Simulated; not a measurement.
**IrO2: strain energy, fitted**

IrO2, P4_2/mnm, a = 4.529 Å, c = 3.180 Å. The program: PBE, PAW, 420 eV, Γ-centred 8×8×12 mesh on 6 atoms, Gaussian smearing 0.10 eV; no spin polarisation. Series: uniaxial strain along a, with b, c and atoms relaxed; x is the strain in per cent. y is the free energy over the unstrained cell, V0 = 10.870 Å³/atom.

| x (%) | y (meV/atom) |
| --- | --- |
| -6.0 | 12.99 |
| -4.0 | ? |
| -2.0 | 1.46 |
| 0.0 | 0.00 |
| 2.0 | 1.51 |
| 4.0 | 6.15 |
| 6.0 | 14.09 |

Fit y = c2 x² + c3 x³ to the other rows, turn c2 into a modulus, and predict the missing energy.

Least squares on the rows shown. y = 0.3759 x² + 0.002529 x³. In eV per unit strain² c2 is 3.759; this is Young's modulus along the axis (E = ½ Y V0 ε²): 2 × 3.759 × 160.2 / (10.870) = 111 GPa. At x = -4.0 the fit asked for gives 5.85 meV/atom. The run gave 5.81 meV/atom, so the fit is 0.04 meV/atom too high, a small miss on the scale of the series.

Spin–orbit coupling is left out, which can shift energies with elements as heavy as these.

Timing: 7 of the runs behind this (inputs of 6 atoms) needed 10 s to 2.9 min of wall time each (median 2 min), on one thread of Arm Neoverse V2 (where recorded). Some hosts were shared with other jobs. The program was a development build.
